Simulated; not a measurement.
Crystal: CuO.

```
Cu O
1.0
     2.87950    0.00000    0.00000
     0.03907    2.87928    0.00000
     0.01750    0.01724    5.17634
Cu O
2 2
Direct
  0.00000 0.50000 0.00000
  0.50000 0.00000 0.50000
  0.99842 0.00167 0.74989
  0.00158 0.99833 0.25011
```

The cell comes from a database or a generator and needn't be the stable form of this composition.

Base run:

- Program: an electronic-structure code
- Functional: PBEsol
- Potentials or basis: all-electron LAPW, scalar-relativistic
- Cutoff: 413 eV (chosen from the basis error)
- Basis error allowed: 0.002 eV/atom
- k mesh: 9 × 9 × 5
- Occupations: fermi-dirac, width 0.05 eV
- Spin: no spin polarisation

Its results: pressure -2.0 GPa; largest force 0.013 eV/Å.

Question: The run is repeated on the same cell with these changes: functional from PBEsol to LDA. What comes out?

Answer: Pressure -8.3 GPa; largest force 0.015 eV/Å.

LDA binds more tightly than PBEsol, so the same cell stands under less pressure.

Caveats: the run has no spin polarisation.

Wall time of the runs with 4 atoms in the input: LDA band structure, 77 s; PBEsol band structure, 78 s. They ran on 2 threads of Arm Neoverse V1. Each time covers all that its run computed. The hosts were shared, so the times are rough. The program was a development build.
